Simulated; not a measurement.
Crystal: HBr.

```
Br H
1.0
     3.35378    0.00000    0.00000
     1.67689    4.03881    0.00000
     1.67689    0.00000    4.25440
Br H
1 1
Direct
  0.50977 0.99728 0.98875
  0.01527 0.00126 0.99653
```

The cell comes from a database or a generator and needn't be the stable form of this composition.

Base run:

```yaml
Program: an electronic-structure code
Functional: LDA
Potentials_or_basis: all-electron LAPW, scalar-relativistic
Cutoff: 392 eV (chosen from the basis error)
Basis_error_allowed: 0.001 eV/atom
k_mesh: 9 × 7 × 6
Occupations: gaussian, width 0.02 eV
Spin: no spin polarisation
```

Its results: band gap on the k mesh 1.64 eV, indirect (least direct gap 2.01 eV); pressure -0.8 GPa; largest force 0.558 eV/Å.

The run is repeated on the same cell with these changes: functional from LDA to PBE. What comes out?

Band gap on the k mesh 1.55 eV, indirect (least direct gap 1.91 eV); pressure 0.3 GPa; largest force 0.683 eV/Å.

PBE binds less tightly than LDA, so the same cell stands under more pressure.

Caveats: an odd mesh through Γ misses points on the zone boundary, where band edges often lie.

Wall time of the runs with 2 atoms in the input: PBE single point, 99 s; LDA single point, 1.7 min. They ran on one thread of Intel Xeon at 2.7 GHz. This isn't a like-for-like benchmark. The hosts were shared, so the times are rough. The program was a development build.
